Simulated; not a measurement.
Crystal: PtS.

```
Pt S
1.0
     3.49446    0.00000    0.00000
     0.00000    3.49446    0.00000
     0.00000    0.00000    6.11629
Pt S
2 2
Cartesian
  0.0000 1.7472 0.0000
  1.7472 0.0000 3.0581
  0.0000 0.0000 1.5291
  0.0000 0.0000 4.5872
```

The cell comes from a database or a generator and needn't be the stable form of this composition.

Base run:

| Property | Result |
| --- | --- |
| Program | unnamed code |
| Functional | PBE0 |
| Potentials or basis | built-in PAW |
| Cutoff | 420 eV |
| Density cutoff | 1680 eV |
| k mesh | 6 × 6 × 4 |
| Occupations | fermi-dirac, width 0.05 eV |
| Spin | no spin polarisation |

Its results: band gap on the k mesh 2.48 eV, direct.

**Question.** The run is repeated on the same cell with these changes: functional from PBE0 to HSE06. What comes out?

**Answer.** Band gap on the k mesh 1.75 eV, direct.

Caveats: the k mesh misses the band edges, so the gap on the mesh is wider than the one along the path; spin-orbit coupling is left out, which moves the levels of the heavy elements.

Not every run made on this cell is shown here.

Wall time of the runs with 4 atoms in the input: PBE0 band structure, 62 s; HSE06 band structure, 62 s. They ran on one NVIDIA H100 GPU, with 2 threads of AMD EPYC 7R13 (Zen 3). This isn't a like-for-like benchmark. The hosts were shared with other jobs. The program was a development build.
